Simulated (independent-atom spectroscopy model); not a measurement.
# X-ray fluorescence of CsSb

Material: CsSb, density 4.581 g/cm³ (from a cell in the Crystallography Open Database). Calculated with the Sherman equation for a thick sample under monochromatic light: primary fluorescence only, ideal detector. Only a fixed set of main lines is modelled (Kα, Kβ; from Sc Lℓ, Lη, Lα, Lβ1-4,6,15, Lγ1-3; from Gd Mα and Mβ, which are rough), and Siegbahn partners within 80 eV are merged at their weighted mean. Lines under 1 keV or 0.3 % are left out.

Conditions: 22.163 keV photons, incidence 45°, take-off 45° from the surface.

```
energy (keV)  assignment  relative intensity  depth (μm)
       3.188       Sb Lℓ                 2.2         2.3
       3.437       Sb Lη                 1.0         2.8
       3.604    Sb Lα1,2                77.1         3.1
       3.795       Cs Lℓ                 5.2         3.6
       3.844      Sb Lβ1                46.4         3.7
       3.915    Sb Lβ3,4                41.9         3.8
       3.980      Sb Lβ6                0.76         4.0
       4.101   Sb Lβ2,15                13.3         4.3
       4.142       Cs Lη                 1.6         2.5
       4.285    Cs Lα1,2               100.0         2.6
       4.349      Sb Lγ1                 4.4         2.7
       4.600    Sb Lγ2,3                 5.6         2.5
       4.620      Cs Lβ1                57.1         2.5
       4.690    Cs Lβ3,4                41.9         2.6
       4.781      Cs Lβ6                0.79         2.5
       4.935   Cs Lβ2,15                15.3         2.7
       5.281      Cs Lγ1                 7.8         2.2
       5.549    Cs Lγ2,3                 7.8         2.2
```

The depth is the 1/e sampling depth of each line in this geometry.
